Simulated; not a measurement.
## Two states of RbGdS2

```
CELL_PARAMETERS angstrom
2.06413 1.19172 7.66725
-4.12826 2.38345 15.33449
0.00000 -2.38345 7.66724
ATOMIC_POSITIONS crystal
Gd 0.50000 0.25000 0.50000
Gd 0.50000 0.75000 0.50000
S 0.23200 0.11600 0.23200
S 0.23200 0.61600 0.23200
S 0.76800 0.38400 0.76800
S 0.76800 0.88400 0.76800
Rb 0.00000 0.00000 0.00000
Rb 0.00000 0.50000 0.00000
```

Method: PBE; PAW, plane waves to 420 eV, 5×3×5 Γ-centred mesh, fermi-dirac occupations (width 0.1 eV), atoms fixed.

State A: Gd1 up, Gd2 down (collinear spin). State B: Gd1 up, Gd2 up (collinear spin).

**Question.** Compare the two self-consistent states.

**Answer.** State A is lower by 1.1 meV an atom at zero smearing.

```tsv
state	free energy (meV/atom)	largest moment in a small sphere (μB)	net moment (μB/cell)	gap on mesh (eV)	pressure (GPa)	largest force (eV/Å)
A	0.0	6.90	0.00	1.90	-0.2	0.18
B	1.1	6.90	14.00	1.70	-0.2	0.17
```

Origin: a database entry at a rescaled volume. Caveats: an odd or shifted mesh can miss the band edges, so this level's true gap may be smaller; f shells without a U or exact exchange are poorly placed.

Run times: of two timed runs behind this (inputs of 8 atoms), the shorter took 97 s of wall time and the longer 99 s, on one thread (processor not recorded). The program was a development build.
